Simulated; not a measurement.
Level of theory: DFT PBE, scalar-relativistic, plane waves, PAW. All cells share a 420 eV cutoff and Γ-centred k meshes spaced at most 0.3 Å⁻¹ (0.19 for metals, 2π included).

These are static lattice energies at zero pressure. Only the structures computed here compete, so a lower one can exist. The k mesh leaves about 4 meV/atom of noise in metals. Spin–orbit coupling is left out. No run is spin-polarised.

6 distinct structures were compared, and 4 of them are shown here.

(1) Which of these relaxed structures of Si2W is the lowest in energy?
A.

```cif
data_structure
_symmetry_space_group_name_H-M 'I4_1md'
_symmetry_Int_Tables_number 109
_cell_length_a 6.6122
_cell_length_b 6.6122
_cell_length_c 4.5282
_cell_angle_alpha 90.000
_cell_angle_beta 90.000
_cell_angle_gamma 90.000
_cell_volume 197.98
loop_
_atom_site_label
_atom_site_type_symbol
_atom_site_symmetry_multiplicity
_atom_site_Wyckoff_symbol
_atom_site_fract_x
_atom_site_fract_y
_atom_site_fract_z
_atom_site_occupancy
Si1 Si 8 b 0.68447 0.00000 0.86235 1
W1 W 4 a 0.00000 0.50000 0.84171 1
```

B.

```cif
data_structure
_symmetry_space_group_name_H-M 'P6_222'
_symmetry_Int_Tables_number 180
_cell_length_a 4.6140
_cell_length_b 4.6140
_cell_length_c 6.6464
_cell_angle_alpha 90.000
_cell_angle_beta 90.000
_cell_angle_gamma 120.000
_cell_volume 122.54
loop_
_atom_site_label
_atom_site_type_symbol
_atom_site_symmetry_multiplicity
_atom_site_Wyckoff_symbol
_atom_site_fract_x
_atom_site_fract_y
_atom_site_fract_z
_atom_site_occupancy
Si1 Si 6 j 0.83634 0.67268 0.50000 1
W1 W 3 d 0.00000 0.50000 0.16667 1
```

C.

```cif
data_structure
_symmetry_space_group_name_H-M 'Fd-3m:1'
_symmetry_Int_Tables_number 227
_cell_length_a 6.8291
_cell_length_b 6.8291
_cell_length_c 6.8291
_cell_angle_alpha 90.000
_cell_angle_beta 90.000
_cell_angle_gamma 90.000
_cell_volume 318.48
loop_
_atom_site_label
_atom_site_type_symbol
_atom_site_symmetry_multiplicity
_atom_site_Wyckoff_symbol
_atom_site_fract_x
_atom_site_fract_y
_atom_site_fract_z
_atom_site_occupancy
Si1 Si 16 c 0.12500 0.12500 0.12500 1
W1 W 8 b 0.00000 0.00000 0.50000 1
```

D.

```cif
data_structure
_symmetry_space_group_name_H-M 'I4/mmm'
_symmetry_Int_Tables_number 139
_cell_length_a 3.2291
_cell_length_b 3.2291
_cell_length_c 7.8669
_cell_angle_alpha 90.000
_cell_angle_beta 90.000
_cell_angle_gamma 90.000
_cell_volume 82.03
loop_
_atom_site_label
_atom_site_type_symbol
_atom_site_symmetry_multiplicity
_atom_site_Wyckoff_symbol
_atom_site_fract_x
_atom_site_fract_y
_atom_site_fract_z
_atom_site_occupancy
Si1 Si 4 e 0.00000 0.00000 0.33457 1
W1 W 2 a 0.00000 0.00000 0.00000 1
```

Answers

(1) D. The I4/mmm (No. 139) one; the nearest of the others lies 68 meV/atom higher.

Time and hardware: 12 of the runs behind this (PBE cell relaxation) needed 8.6 s to 3.5 min of wall time each (median 59 s), on 1 to 4 threads of various AMD EPYC, Arm Neoverse and Intel Xeon processors (where recorded). Launch command of the longest: `dft run input.yaml --threads 1 --pin off --max-ram 2560MiB --backend cpu --events-out ev --progress --plain --runs-dir out`. Some hosts were shared, so the times are rough. The program was a development build.
